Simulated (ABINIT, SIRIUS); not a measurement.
This is a calculation of Mg3Sb2 for SIRIUS 7.12.0. 

File sirius.json:

```json
{
  "control": {
    "processing_unit": "cpu",
    "verbosity": 2,
    "num_bands_to_print": 41,
    "print_forces": true,
    "print_stress": true
  },
  "parameters": {
    "electronic_structure_method": "pseudopotential",
    "xc_functionals": ["XC_GGA_X_PBE_SOL", "XC_GGA_C_PBE_SOL"],
    "gk_cutoff": 9.2,
    "pw_cutoff": 18.4,
    "ngridk": [7, 7, 4],
    "shiftk": [0, 0, 0],
    "smearing": "fermi_dirac",
    "smearing_width": 0.0018374661,
    "num_bands": 41,
    "num_mag_dims": 0,
    "num_dft_iter": 100,
    "energy_tol": 1e-08,
    "density_tol": 1e-06
  },
  "iterative_solver": {
    "type": "davidson",
    "min_tolerance": 1e-10
  },
  "mixer": {
    "type": "anderson",
    "beta": 0.7,
    "max_history": 8
  },
  "settings": {
    "tol_ne": 1e-10,
    "pseudo_grid_cutoff": 6.5
  },
  "unit_cell": {
    "lattice_vectors": [
      [8.658725103035, 0.0, 0.0],
      [-4.329362551518, 7.498675903538, 0.0],
      [0.0, 0.0, 13.689176046789]
    ],
    "atom_coordinate_units": "lattice",
    "atom_types": ["Sb", "Mg"],
    "atom_files": {
      "Sb": "Sb.json",
      "Mg": "Mg.json"
    },
    "atoms": {
      "Sb": [
        [0.6666666667, 0.3333333333, 0.765],
        [0.3333333333, 0.6666666667, 0.235]
      ],
      "Mg": [
        [0.0, 0.0, 0.0],
        [0.6666666667, 0.3333333333, 0.37],
        [0.3333333333, 0.6666666667, 0.63]
      ]
    }
  }
}
```

Potentials or basis: PseudoDojo 0.4.1 PBEsol standard (scalar relativistic).

Launch:

```bash
$ upf_to_json Sb.upf
$ upf_to_json Mg.upf
$ OMP_NUM_THREADS=1 sirius.scf --input=sirius.json --output=out.json --task=0
```

What does the same run look like in ABINIT 10.8.3 (patched build)? Potentials or basis there: PseudoDojo NC SR PBEsol v0.4.1 standard, cutoff 1143 eV.

As run (cutoffs and basis follow the program's own potentials, and thresholds, step limits or extra output files can differ):

run.abi

```
pp_dirpath "./"
pseudos "Sb.upf, Mg.upf"

acell 3*1.0
rprim
     8.6587251030     0.0000000000     0.0000000000
    -4.3293625515     7.4986759035     0.0000000000
     0.0000000000     0.0000000000    13.6891760468
ntypat 2
znucl 51 12
natom 5
typat 1 1 2 2 2
xred
     0.6666666667     0.3333333333     0.7650000000
     0.3333333333     0.6666666667     0.2350000000
     0.0000000000     0.0000000000     0.0000000000
     0.6666666667     0.3333333333     0.3700000000
     0.3333333333     0.6666666667     0.6300000000

ecut 42.0

kptopt 1
ngkpt 7 7 4
nshiftk 1
shiftk 0.0 0.0 0.0

ixc -116133

nband 36
occopt 3
tsmear 0.00183747

nstep 100
tolvrs 1.0e-10

iomode 3
prtwf 0
prteig 0
prtebands 0
enunit 1
prtvol 2
prtden 1
prtvha 1
prtvclmb 1
prtpot 1
prtelf 1
```

Potentials or basis: PseudoDojo NC SR PBEsol v0.4.1 standard.

Command:

```sh
$ mpirun --bind-to none -np 4 abinit run.abi > log 2>&1
```

Both were run:

|  | SIRIUS | ABINIT |
| --- | --- | --- |
| Pressure | -0.5 GPa | -0.5 GPa |
| Largest force | 0.452 eV/Å | 0.451 eV/Å |

Pressure is positive in compression.

Wall times with 5 atoms in the input: PBEsol single point in ABINIT, 1.7 min on 4 MPI ranks, on Intel Xeon 6975P-C (Granite Rapids). Time covers all that its run computed. The hosts were shared with other jobs.
